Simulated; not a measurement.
**ZrSnTe under changes of volume**

One of the cells (24.580 Å³/atom); the others are scaled copies at fixed shape and fractional positions:

```
Te Sn Zr
1.0
     4.09708    0.00000    0.00000
     0.00000    4.09708    0.00000
     0.00000    0.00000    8.78584
Te Sn Zr
2 2 2
Cartesian
  0.0000 2.0485 3.3438
  2.0485 0.0000 5.4421
  2.0485 2.0485 0.0000
  0.0000 0.0000 0.0000
  0.0000 2.0485 6.4702
  2.0485 0.0000 2.3156
```

The cell comes from a database or a generator and needn't be the stable form of this composition.

- Program: an electronic-structure code
- Functional: PBEsol
- Potentials or basis: built-in PAW
- Cutoff: 420 eV (not typed: the program's choice for these potentials)
- k mesh: 7 × 7 × 3
- Occupations: fermi-dirac, width 0.05 eV
- Spin: no spin polarisation

| volume (Å³/atom) | energy over the lowest point (meV/atom) | pressure (GPa) | largest force (eV/Å) |
| --- | --- | --- | --- |
| 23.105 | 4.00 | 2.4 | 0.136 |
| 23.597 | 0.00 | 0.3 | 0.100 |
| 24.088 | 2.08 | -1.6 | 0.068 |
| 24.580 | 9.58 | -3.3 | 0.050 |
| 25.072 | 21.89 | -4.7 | 0.035 |
| 25.563 | ? | ? | ? |
| 26.055 | 58.93 | -7.2 | 0.033 |

Q: What does the run at 25.563 Å³/atom give?

A: Energy over the lowest point 38.49 meV/atom; pressure -6.1 GPa; largest force 0.021 eV/Å.

Worked out: A Birch-Murnaghan fit of order 3 (a polynomial in V^(-2/3)) to the other rows has its minimum at 23.67 Å³/atom with B0 = V·E''(V) = 94 GPa and B' = 4.6 at fixed shape and positions, which overstates the stiffness. It gives 38.48 meV/atom at 25.563 Å³/atom, against the run's 38.49, and -dE/dV = -6.1 GPa, against -6.1.

Energies are extrapolated to zero smearing.

Caveats: the PAW data sets come from PBE, with cores solved anew for the run's functional, which leaves a small shift of forces and pressure.

Run times: 7 timed runs behind this (PBEsol single point; inputs of 6 atoms) took 6.4 to 8.7 s of wall time each (median 6.8 s), on one thread of Intel Xeon at 2.3 GHz. Launch command: `dft run input.yaml --threads 1 --pin off --max-ram 3584MiB --backend cpu --events-out ev --progress --plain --runs-dir out`. The hosts were shared, so the times are rough. The program was a development build.
